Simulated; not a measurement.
## TiH6O2F6: field gradients at two levels of theory

Cell: a Materials Project structure (computed, not necessarily an observed phase), atoms as given.

```cif
data_TiH6O2F6
_symmetry_space_group_name_H-M 'P321'
_symmetry_Int_Tables_number 150
_cell_length_a 5.6274
_cell_length_b 5.6274
_cell_length_c 5.5440
_cell_angle_alpha 90.000
_cell_angle_beta 90.000
_cell_angle_gamma 120.000
loop_
_atom_site_label
_atom_site_type_symbol
_atom_site_symmetry_multiplicity
_atom_site_Wyckoff_symbol
_atom_site_fract_x
_atom_site_fract_y
_atom_site_fract_z
Ti Ti 1 a 0.0000 0.0000 0.0000
H H 6 g 0.1603 0.4916 0.2775
O O 2 d 0.3333 0.6667 0.3266
F F 6 g 0.3005 0.0864 0.2087
```

One atom of each set is listed.

First run. Level of theory: DFT, PBE, plane waves and PAW, scalar-relativistic, 420 eV cutoff, Γ-centred 5×5×5 k-points, Fermi–Dirac smearing 0.02 eV.

```tsv
site	V_zz (10²¹ V/m²)	η
Ti	-4.02	0.00
H	2.35	0.19
O	-15.20	0.00
F	-6.56	0.82
```

Second run. The same atoms and settings, except that the functional is PBEsol.

Task: Given the first result, estimate the second.

Result: 

```json
{"site": "Ti", "V_zz": "-3.99", "η": "0.00", "change of V_zz": "+0.03"}
{"site": "H", "V_zz": "2.41", "η": "0.18", "change of V_zz": "+0.06"}
{"site": "O", "V_zz": "-14.83", "η": "0.00", "change of V_zz": "+0.37"}
{"site": "F", "V_zz": "-6.54", "η": "0.81", "change of V_zz": "+0.02"}
```

The largest change of V_zz is on O, from -15.20 to -14.83. In per cent, |V_zz| changes by -1 on Ti, +2 on H, -2 on O, 0 on F (all sites that start above 0.5).

For the second run: The largest force is 0.5 eV/Å, so the atoms aren't at the calculated equilibrium and relaxing them would move these values.

Run times: of two timed runs behind this (inputs of 15 atoms), the shorter took 18 s of wall time and the longer 19 s, on one thread of Intel Xeon Platinum 8488C (Sapphire Rapids). Launch command: `dft run input.yaml --threads 1 --pin off --max-ram 2560MiB --backend cpu --events-out ev --progress --plain --runs-dir out`. The hosts were shared, so the times are rough. The program was a development build.
